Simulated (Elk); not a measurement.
## Doping LuSb through the nuclear charge of Sb

The nuclei carry fractional charges, and the cell as many electrons: an alchemical model of alloying.

The cell is held:

```
cell (Å)
  0.0000 3.0393 3.0393
  3.0393 0.0000 3.0393
  3.0393 3.0393 0.0000
atom  nuclear charge  fractional position
  1  71.00  0.0000 0.0000 0.0000
  2  51.00  0.5000 0.5000 0.5000
```

The cell is Materials Project entry mp-516, used as a structure alone.

Computed with Elk 11.2.3 (with local patches); functional PBEsol, scalar-relativistic. Settings: a Γ-centred 9×9×9 k mesh, Fermi–Dirac smearing of 0.054 eV, R·Kmax = 7.5, lmax = 8, sphere radii Lu 2.82, Sb 2.62 bohr, no spin polarisation. Methods: all-electron APW+lo with Dirac cores.

Spin–orbit coupling is left out of the bands (the Dirac cores keep it), which matters for the heavy atoms. Elk's basis wasn't converged run by run.

Atom 2 changes charge, and the electrons follow. A fractional atom takes the basis of the next heavier element. The Lu 4d5/2 level counts as depth below the Fermi level (valence top where gapped). N(EF) comes from the interpolated density of states, gaps from the mesh and a band path.

| charges | gap (eV) | N(EF), interpolated DOS (states/eV/atom) | sphere electrons − Z, atom 2 | interstitial electrons | Lu 4d5/2 (eV) |
| --- | --- | --- | --- | --- | --- |
| 51.00 (Sb) | 0.00 | 0.11 | -1.701 | 3.495 | ? |
| 51.15 (Sb–Te) | 0.00 | 0.18 | -1.716 | 3.509 | 183.58 |
| 51.40 (Sb–Te) | 0.00 | 0.31 | -1.743 | 3.531 | 183.89 |
| host + 0.40 e on a uniform background | 0.00 | 0.32 | -1.630 | 3.701 | 183.87 |

Question: Give the missing entry: row "51.00 (Sb)", column "Lu 4d5/2 (eV)".

Answer: 183.18.

Question: Test the rigid-band picture on the row 51.15 (Sb–Te).

Answer: It adds 0.15 electrons a cell. With a mean N(EF) of 0.29 states/eV a cell, rigid bands would move the Fermi level by +0.51 eV. The Lu 4d5/2 level deepens by +0.40 eV. The two needn't agree, since the added charge also shifts the potential at the watched atom.

Run times: 4 timed runs behind this (inputs of 2 atoms) took 26 to 27 s of wall time each, on one thread of Arm Neoverse V2. Launch command: `OMP_NUM_THREADS=1 elk`. The machines were shared, so the times are rough.
